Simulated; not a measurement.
## NbP$_{2}$: equilibrium cell

Method: plane-wave DFT with PAW (420 eV, 500 eV for r²SCAN). Each run relaxes cell and atoms to zero pressure from this start:

```xyz
6
Lattice="4.4440 -1.6519 0.0000 4.4440 1.6519 0.0000 -3.6822 0.0000 6.6229" Properties=species:S:1:pos:R:3 pbc="T T T"
Nb    4.5258    0.0000    5.2906
Nb    0.6800    0.0000    1.3323
P     1.9891    0.0000    5.9707
P     3.2166    0.0000    0.6522
P    -0.7591    0.0000    3.4862
P     5.9648    0.0000    3.1367
```

The Γ-centred k-mesh is 12×12×6. The occupation rule is Gaussian smearing, 0.1 eV and the spin treatment is unpolarised.

Lengths are those of the conventional cell, space group C2/m.

| functional | a (Å) | b (Å) | c (Å) | β (°) | volume (Å³/atom) | gap on mesh (eV) |
| --- | --- | --- | --- | --- | --- | --- |
| LDA | 8.778 | 3.226 | 7.455 | 118.95 | 15.39 | metal |
| PBEsol | 8.818 | 3.240 | 7.495 | 118.94 | 15.62 | metal |
| r2SCAN | 8.872 | 3.294 | 7.558 | 119.05 | 16.09 | metal |

What does PBE give?

It gives:

| functional | a (Å) | b (Å) | c (Å) | β (°) | volume (Å³/atom) | gap on mesh (eV) |
| --- | --- | --- | --- | --- | --- | --- |
| PBE | 8.891 | 3.283 | 7.567 | 118.97 | 16.10 | metal |

Cost: 4 runs of about 22 core-minutes in all, on Arm Neoverse V2 (shared hosts).